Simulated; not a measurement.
## Relaxing BaRh2

Computed with DFT PBE, scalar-relativistic, plane waves, PAW.

The start is a database structure of BaRh2, space group Fd-3m (No. 227).

Input of the last, converged step (default PAW datasets):

```yaml
crystal:
  lattice:
    - [0.0, 3.957405275, 3.957405275]
    - [3.957405275, 0.0, 3.957405275]
    - [3.957405275, 3.957405275, 0.0]
  atoms:
    - { symbol: Ba, position: [0.5, 0.5, 0.5] }
    - { symbol: Ba, position: [0.75, 0.75, 0.75] }
    - { symbol: Rh, position: [0.125, 0.125, 0.625] }
    - { symbol: Rh, position: [0.125, 0.625, 0.125] }
    - { symbol: Rh, position: [0.125, 0.125, 0.125] }
    - { symbol: Rh, position: [0.625, 0.125, 0.125] }
basis:
  ecutwfc: 420
kpoints:
  mp_grid: { grid: [8, 8, 8] }
hamiltonian:
  xc: pbe
scf:
  occupations: { method: gaussian, width: 0.1 }
output:
  forces: true
  stress: true
  eigenvalues: true
relax:
  adjacent_minimum: "off"
  f_tol: 0.01
  max_steps: 80
  cell: { stress_tol: 0.05 }
```

Launched as:

```bash
dft run input.yaml --threads 1 --pin off --max-ram 2560MiB --backend cpu --events-out ev --progress --plain --runs-dir out
```

The run took 58 s on 1 thread of Arm Neoverse V1, on a shared host, peak memory 0.47 GiB.

End of the output:

```
SCF converged after 9 iterations
Free energy (F): -37511.322622 eV
Harris-Foulkes:  -37511.322622 eV  (|F-HF|=1.46e-11)
Internal energy: -37511.276337 eV  (E = F + TS)
E sigma→0 (E₀):  -37511.299479 eV
Entropy (-TS):   -0.046285 eV (-7.714 meV/atom)
Fermi energy:    15.416003 eV
--- Per-component energies (eV) ---
  E_band       = -671.756834
  E_kinetic    = 2638.068119
  E_local      = -9613.224906  (includes V_loc(G=0)·N_el)
  E_nonlocal   = 1545.288517
  E_hartree    = 3654.613045
  E_xc         = -1224.463067
  E_vxc        = -1386.480819  (∫ρ·V_xc dr)
  E_paw        = -24804.923720  (= ΣΔE_a)
  E_vpaw       = -1164.637399  (= ΣTr[D̂ρ^β])
  E_aug_tail   = 0.003568  (compensation charges beyond the density's cutoff)
  E_ewald      = -9706.637893
  E_smearing   = -0.046285  (= −TS)
  E_closure    =  0.000000  (closes the sum)
  Σ components = -37511.322622   (vs F -37511.322622, Δ=0.00e0)
--- Forces (eV/Å), atoms counted from 1 ---
  atom   1  Ba     0.00000000     0.00000000     0.00000000
  atom   2  Ba     0.00000000     0.00000000     0.00000000
  atom   3  Rh     0.00000000     0.00000000     0.00000000
  atom   4  Rh     0.00000000     0.00000000     0.00000000
  atom   5  Rh     0.00000000     0.00000000     0.00000000
  atom   6  Rh     0.00000000     0.00000000     0.00000000
  max |Σ_I F_I| component: 1.73e-18 eV/Å
--- Stress (GPa, compression-positive) ---
       -0.000003       0.000000       0.000000
        0.000000      -0.000003       0.000000
        0.000000       0.000000      -0.000003
  P = ⅓ Tr σ =  0.0000 GPa ( 0.000 kbar)
--- Relaxed structure (3 steps of the walk, 3 accepted, 1 SCFs on fresh bases) ---
  F+E_penalty+E_count = -37511.32262178 eV   max|allowed force component| = 2.578e-18 eV/Å   (the final SCF, on the basis selected at the relaxed cell)
  cell:  # Å, volume = 123.7875 Å³
    - [0.000000, 3.955630, 3.955630]
    - [3.955630, 0.000000, 3.955630]
    - [3.955630, 3.955630, 0.000000]
  atoms:
    - { symbol: Ba, position: [0.5, 0.5, 0.5] }
    - { symbol: Ba, position: [0.750000, 0.750000, 0.750000] }
    - { symbol: Rh, position: [0.125, 0.125, 0.625] }
    - { symbol: Rh, position: [0.125, 0.625, 0.125] }
    - { symbol: Rh, position: [0.125, 0.125, 0.125] }
    - { symbol: Rh, position: [0.625, 0.125, 0.125] }
```

Absolute energies hang on the potentials; compare differences alone.

The result has space group Fd-3m (No. 227). Ba is coordinated by 12 Rh at 3.28 Å and 4 Ba at 3.43 Å; Rh has 6 Rh at 2.80 Å and 6 Ba at 3.28 Å.

Against the elements it lies at -0.11 eV/atom. Formation energies are uncorrected and refer to the elements' standard structures at the same level.

For metals, differences of a few meV/atom aren't resolved.

Symmetry constrained the relaxation, so the result can be a saddle point.